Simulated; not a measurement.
## CsAu as a strained film

Computed with an electronic-structure code, DFT r2SCAN, scalar-relativistic, plane waves, PAW. (500 eV cutoff, 6×6×6 k-mesh, Gaussian smearing of 0.02 eV, no spin polarisation)

The relaxed crystal:

```
Cs Au
1.0
     4.27489    0.00000    0.00000
     0.00000    4.27489    0.00000
     0.00000    0.00000    4.27489
Cs Au
1 1
Cartesian
  2.1374 2.1374 2.1374
  0.0000 0.0000 0.0000
```

The a-b plane is strained alike in both directions, as on a substrate, while c and the atoms relax within the symmetry that the strain leaves. Stress is positive in compression; energies are free energies at the smearing used, per atom.

Spin–orbit coupling is left out, which can shift energies with elements as heavy as these.

```
strain (%) c (Å)  σ in plane (GPa)  ΔE (meV/atom)
      -3.0  4.3934              0.73           5.26
      -2.0  4.3530              0.48           2.33
      -1.0  4.3136              0.24           0.59
      +0.0  4.2749              0.00           0.00
      +1.0  4.2391             -0.23           0.56
      +2.0  4.2047             -0.46           2.26
      +3.0  4.1726             -0.69           5.09
```

Question: Get the biaxial modulus twice, from the stresses and from the energies of the innermost pair.

Answer: From stress: M = −Δσ/Δε = (0.24 − (-0.23)) / 0.020 = 24 GPa. Two in-plane directions each store σε/2, so the energy density is Mε²: M = (mean ΔE)/(V ε²) = 0.57 meV / (39.061 Å³ × 0.010²) × 0.16022 GPa Å³/meV = 23 GPa. The two agree.

Question: How well does Mε², with M from the stresses, predict the outermost points?

Answer: 5.2 meV predicted against 5.3 computed at -3.0 %; 5.2 meV predicted against 5.1 computed at +3.0 %. The departures hold terms beyond second order and the noise of the energies.

Question: How does c respond, and up to what thickness can a film with 1 % or 2 % misfit stay coherent on a thick substrate?

Answer: c answers with ε_c = −0.87 ε. In an isotropic solid that ratio is 2ν/(1 − ν), so ν = r/(2 + r) = 0.30. A film of thickness h stores Mε²h per area, 2.4 mJ/m² per nm at 1 %. The Matthews–Blakeslee balance for pure edge misfit dislocations, h = b/(8πf(1 + ν)) × (ln(h/b) + 1), with b taken as the in-plane vector a = 4.27 Å, solved by iteration, gives 4.3 nm at f = 1 % and 1.4 nm at 2 %. This is an isotropic estimate in which the moduli cancel; the real Burgers vector, glide system, anisotropy and slow kinetics can shift it by a factor of a few, mostly upward.

Time and hardware: 14 of the runs behind this (inputs of 2 atoms) took 4.2 to 18 s of wall time each (median 10 s), on one thread of Intel Xeon Platinum 8488C (Sapphire Rapids). Of these: r2SCAN single point, 4.2 s; r2SCAN cell relaxation (6 runs), 17 to 18 s each. Launch command: `dft run input.yaml --threads 1 --pin off --max-ram 2560MiB --backend cpu --events-out ev --progress --plain --runs-dir out`. This isn't a like-for-like benchmark. The hosts were shared, so the times are rough. The program was a development build.
